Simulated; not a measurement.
**Relaxation of GaSb**

Theory: DFT PBE, scalar-relativistic, plane waves, PAW. Settings: 420 eV cutoff, 9×9×6 k-mesh, Gaussian smearing of 0.01 eV, no spin polarisation.

What was changed in GaAs: As → Sb on all its sites, cell and atoms relaxed.

Input:

```yaml
crystal:
  lattice:
    - [4.2703487816, 0.0, 0.0]
    - [-2.1351743908, 3.6982305279, 0.0]
    - [0.0, 0.0, 7.0374224388]
  atoms:
    - { symbol: Ga, position: [0.3333333333, 0.6666666667, 0.9999088471] }
    - { symbol: Ga, position: [0.6666666667, 0.3333333333, 0.4999088471] }
    - { symbol: Sb, position: [0.3333333333, 0.6666666667, 0.3740911529] }
    - { symbol: Sb, position: [0.6666666667, 0.3333333333, 0.8740911529] }
basis:
  ecutwfc: 420
kpoints:
  mp_grid: { grid: [9, 9, 6] }
hamiltonian:
  xc: pbe
scf:
  occupations: { method: gaussian, width: 0.01 }
output:
  forces: true
  stress: true
  eigenvalues: true
relax:
  adjacent_minimum: "off"
  f_tol: 0.01
  max_steps: 60
  cell: { stress_tol: 0.1 }
```

F is the free energy. Steps run on the plane waves of an earlier cell, but the last one, and at times one on the way, on a freshly chosen basis, so a repeated geometry can differ a little in energy.

Steps:

| step | F − F(1) (eV) | largest force component (eV/Å) | V (Å³/atom) | P (GPa) |
| --- | --- | --- | --- | --- |
| 1 | 0.0000 | 0.021 | 27.785 | 4.02 |
| 2 | -0.0908 | 0.007 | 30.684 | -0.99 |
| 3 | -0.1001 | 0.010 | 30.068 | -0.13 |
| 4 | -0.1004 | 0.003 | 29.981 | -0.01 |
| 5 | -0.1021 | 0.003 | 29.981 | -0.02 |

Relaxed structure:

```yaml
crystal:
  lattice:
    - [4.37976, 0.00000, 0.00000]
    - [-2.18988, 3.79298, 0.00000]
    - [0.00000, 0.00000, 7.21895]
  atoms:
    - { symbol: Ga, position: [0.33333, 0.66667, 0.99998] }
    - { symbol: Ga, position: [0.66667, 0.33333, 0.49998] }
    - { symbol: Sb, position: [0.33333, 0.66667, 0.37402] }
    - { symbol: Sb, position: [0.66667, 0.33333, 0.87402] }
```

The structure is hexagonal, space group P6_3mc (No. 186). Conventional cell: a = 4.380 Å, b = 4.380 Å, c = 7.219 Å, α = 90.00°, β = 90.00°, γ = 120.00°. Around Ga (site symmetry 3m) lie 4 Sb at 2.69 to 2.70 Å. Sb (site symmetry 3m) is surrounded by 4 Ga at 2.69 to 2.70 Å.

The run converged. The run took roughly 80 core-seconds.